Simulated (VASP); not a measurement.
Crystal: LaTe.

```
La Te
1.0
     0.00000    3.21800    3.21800
     3.21800    0.00000    3.21800
     3.21800    3.21800    0.00000
La Te
1 1
Direct
  0.00000 0.00000 0.00000
  0.50000 0.50000 0.50000
```

```yaml
Program: VASP 6.6.1
Task: relaxation of cell and atoms
Functional: PBEsol
Dispersion: D3
Potentials_or_basis: VASP PAW PBE potentials, release 64 (La, Te)
Cutoff: 600 eV
k_mesh: 7 × 7 × 7
Occupations: fermi-dirac, width 0.05 eV
Spin: no spin polarisation
```

At the start: pressure -2.4 GPa; volume 33.32 Å³/atom.

Task: Where does the relaxation end?

Result: Over 3 steps the energy falls by 10.3 meV/atom and the volume is 32.01 Å³/atom (-4.0 %); space group Fm-3m (No. 225, to 0.05 Å).

The path:
```csv
step,energy change (eV),largest force (eV/Å),pressure (GPa),volume (Å³)
1,0.0000,0.0000,-2.41,66.65
2,-0.0060,0.0000,2.35,61.93
3,-0.0206,0.0000,-0.02,64.01
```

Final structure:
```
CELL_PARAMETERS angstrom
0.00000 3.17502 3.17502
3.17502 0.00000 3.17502
3.17502 3.17502 0.00000
ATOMIC_POSITIONS crystal
La 0.00000 0.00000 0.00000
Te 0.50000 0.50000 0.50000
```

Caveat: the PAW data sets were made with another functional, which shifts forces and pressure a little; pairwise dispersion overbinds metals, which lowers pressure and volume.

Time and hardware: the PBEsol+D3 cell relaxation behind this (2 atoms in its input) took 1.7 min of wall time on one MPI rank of AMD EPYC 7R43 (Zen 3). The command was `mpirun -np 1 vasp_std > vasp.out`. The host was shared with other jobs, which can slow a run.
